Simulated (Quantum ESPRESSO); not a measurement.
## HgS in Quantum ESPRESSO: the effect of functional

HgS:

```
Hg S
1.0
     0.00000    2.79076    2.79076
     2.79076    0.00000    2.79076
     2.79076    2.79076    0.00000
Hg S
1 1
Cartesian
  0.0000 0.0000 0.0000
  2.7908 2.7908 2.7908
```

Measurements of this composition are mostly on another form, of space group No. 152.

Alike in all runs:

```yaml
Program: Quantum ESPRESSO 7.5
Task: band structure
Potentials_or_basis: SG15 PBE 1.2
Cutoff: 898 eV
Density_cutoff: 3592 eV
k_mesh: 6 × 6 × 6
Occupations: fermi-dirac, width 0.05 eV
Spin: no spin polarisation
```

One run gave: pressure -0.9 GPa. Which functional did it use?
A. revTPSS
B. r2SCAN
C. TPSS
D. SCAN

C.

```tsv
functional	pressure (GPa)
r2SCAN	-2.2
SCAN	-2.8
revTPSS	-2.2
TPSS	-0.9
```

Caveats: the potentials were made for another functional, which shifts forces and pressure.

Runs at the PBE level aren't shown here.

Run times: 4 timed runs behind this (inputs of 2 atoms) needed 8 to 8.3 min of wall time each, on one thread of Arm Neoverse V1. Of these: r2SCAN band structure, 8 min; revTPSS band structure, 8.3 min. This isn't a like-for-like benchmark. The hosts were shared with other jobs.
